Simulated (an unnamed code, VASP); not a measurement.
# InP: VASP beside the unnamed code

INCAR

```
SYSTEM = InP
PREC = Accurate ; ENCUT = 520
EDIFF = 1E-7 ; ISMEAR = 0
SIGMA = 0.05 ; LREAL = .False.
LASPH = .True. ; NELM = 100
ALGO = Fast ; ISIF = 2
LWAVE = .False. ; LCHARG = .False.
GGA = PS ; NBANDS = 26
```

Contents of KPOINTS:

```
regular mesh
0
Gamma
  9 9 4
  0 0 0
```

POSCAR

```
InP
1.0
    4.2179684336      0.0000000000      0.0000000000
   -2.1089842168      3.6528678158      0.0000000000
    0.0000000000      0.0000000000      6.9247296755
In P
2 2
Direct
    0.6666666667      0.3333333333      0.5002244452
    0.3333333333      0.6666666667      0.0002244452
    0.6666666667      0.3333333333      0.8747765548
    0.3333333333      0.6666666667      0.3747765548
```

Input for the unnamed code:

```yaml
crystal:
  lattice:
    - [4.2179684336, 0.0, 0.0]
    - [-2.1089842168, 3.6528678158, 0.0]
    - [0.0, 0.0, 6.9247296755]
  atoms:
    - { symbol: In, position: [0.6666666667, 0.3333333333, 0.5002244452] }
    - { symbol: In, position: [0.3333333333, 0.6666666667, 0.0002244452] }
    - { symbol: P, position: [0.6666666667, 0.3333333333, 0.8747765548] }
    - { symbol: P, position: [0.3333333333, 0.6666666667, 0.3747765548] }
basis:
  ecutwfc: 420
kpoints:
  mp_grid: { grid: [9, 9, 4] }
hamiltonian:
  xc: pbesol
scf:
  occupations: { method: gaussian, width: 0.05 }
output:
  forces: true
  stress: true
  eigenvalues: true
```

Change from the starting cell: mode 4 frozen in at +0.000 Å, equal normal strain along x, y and z +0.0167.

Alike in both runs: task single point; functional PBEsol; k mesh 9 × 9 × 4; occupations gaussian, width 0.05 eV; no spin polarisation.

|  | VASP | unnamed code |
| --- | --- | --- |
| version | VASP 6.6.1 | unnamed code |
| potentials or method | VASP PAW PBE potentials, release 64 (In_d, P) | scalar-relativistic, plane waves, PAW |
| plane-wave cutoff (eV) | 520 | 420 |
| valence electrons in the cell | 36 | 36 |

|  | VASP | unnamed code | unnamed code less VASP |
| --- | --- | --- | --- |
| gap on the k mesh at the Fermi level (eV) | 0.36 | 0.36 | +0.001 |
| least direct gap on the mesh (eV) | 0.36 | 0.36 | +0.001 |
| pressure (GPa) | -3.0 | -3.0 | +0.02 |
| rms of the force components (eV/Å) | 0.006 | 0.006 | 0.0000 |

Atom by atom the forces differ by 0.000 eV/Å (rms over components). The functional is the same, so the differences come from potentials, cutoffs and numerics.

Caveats: the PAW data sets were made with another functional, which shifts forces and pressure a little (VASP); spin-orbit coupling is left out, which moves the levels of the heavy elements.

Cost of the runs:

|  | VASP | unnamed code |
| --- | --- | --- |
| wall time | not given | 8.1 s |
| run on | 1 core | 1 thread |
| processor | AMD EPYC 7R13 (Zen 3) | Arm Neoverse V1 |
| launch command | `mpirun -np 1 vasp_std > vasp.out` | `dft run input.yaml --threads 1 --pin off --max-ram 2048MiB --backend cpu --events-out ev --progress --plain --runs-dir out` |

Each time is that of a single run on a shared host, so it is rough. A run may also have computed things that aren't shown. The unnamed code was a development build. These times show the scale of the cost.
